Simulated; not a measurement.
# VOF3: field gradients at two levels of theory

Cell: a Materials Project structure (computed, not necessarily an observed phase), taken as it stands.

Space group P4_1 (No. 76); a = 5.8308, c = 8.1759 Å.

```
site  Wyckoff  site symmetry       x       y       z
   V       4a              1  0.0011  0.2740  0.0204
   O       4a              1  0.0222  0.7692  0.7238
  F9       4a              1  0.0157  0.2194  0.7690
 F10       4a              1  0.2244  0.5342  0.4801
 F11       4a              1  0.2255  0.4729  0.0090
```

One atom of each set is listed.

First run. The numbers come from a DFT calculation (PBE, plane waves and PAW, scalar-relativistic, 420 eV cutoff, Γ-centred 4×4×3 k-points, Fermi–Dirac smearing 0.02 eV).

| site | V_zz (10²¹ V/m²) | η |
| --- | --- | --- |
| V | -4.59 | 0.70 |
| O | -1.30 | 0.85 |
| F9 | -6.29 | 0.84 |
| F10 | 7.85 | 0.47 |
| F11 | 6.12 | 0.27 |

Second run. The same atoms and settings, except that the functional is PBEsol.

**Question.** Given the first result, estimate the second.

**Answer.** 

```tsv
site	V_zz	η	change of V_zz
V	-4.60	0.70	-0.01
O	-1.43	0.82	-0.13
F9	-6.26	0.85	+0.03
F10	7.64	0.48	-0.21
F11	5.92	0.27	-0.20
```

The largest change of V_zz is on F10, from 7.85 to 7.64. In per cent, |V_zz| changes by 0 on V, +10 on O, -3 to 0 on F (all sites that start above 0.5).

For the first run: The largest force is 1.0 eV/Å, so the atoms aren't at the calculated equilibrium and relaxing them would move these values.
For the second run: At this cell the PBEsol pressure is -7 GPa, so with PBEsol the cell would shrink if it were relaxed. The largest force is 1.3 eV/Å, so the atoms aren't at the calculated equilibrium and relaxing them would move these values.

Run times: of two timed runs behind this (inputs of 20 atoms), the shorter needed 56 s of wall time and the longer 62 s, on one thread of Arm Neoverse V1. Launch command: `dft run input.yaml --threads 1 --pin off --max-ram 2560MiB --backend cpu --events-out ev --progress --plain --runs-dir out`. The hosts were shared with other jobs. The program was a development build.
